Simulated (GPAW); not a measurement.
NbAgO3:

```
CELL_PARAMETERS angstrom
4.02399 0.00000 0.00000
0.00000 4.02399 0.00000
0.00000 0.00000 4.02399
ATOMIC_POSITIONS crystal
Ag 0.50000 0.50000 0.50000
Nb 0.00000 0.00000 0.00000
O 0.00000 0.00000 0.50000
O 0.00000 0.50000 0.00000
O 0.50000 0.00000 0.00000
```

The cell comes from a database or a generator and needn't be the stable form of this composition.

Base run:

| Item | Value |
| --- | --- |
| Program | GPAW 26.7.0 |
| Functional | PBEsol |
| Potentials or basis | PAW data sets generated in the run's folder for this functional |
| Cutoff | 800 eV |
| Basis | pw |
| k mesh | 7 × 7 × 7 |
| Occupations | fermi-dirac, width 0.05 eV |
| Spin | no spin polarisation |
| Hubbard terms | Ag d U = 1 eV |

Its results: band gap on the k mesh 1.42 eV, indirect (least direct gap 1.68 eV); pressure -11.3 GPa.

Q: The run is repeated on the same cell with these changes: hubbard terms from Ag d U = 1 eV to Ag d U = 3 eV. What comes out?

A: Band gap on the k mesh 1.49 eV, indirect (least direct gap 1.91 eV); pressure -11.3 GPa.

Caveats: the mesh misses the band edges, which the band path finds closer together.

Of two timed runs behind this (PBEsol+U band structure; inputs of 5 atoms), the shorter took 2.6 min of wall time and the longer 2.7 min, on one thread of Arm Neoverse V2. The hosts were shared with other jobs, which can slow a run.
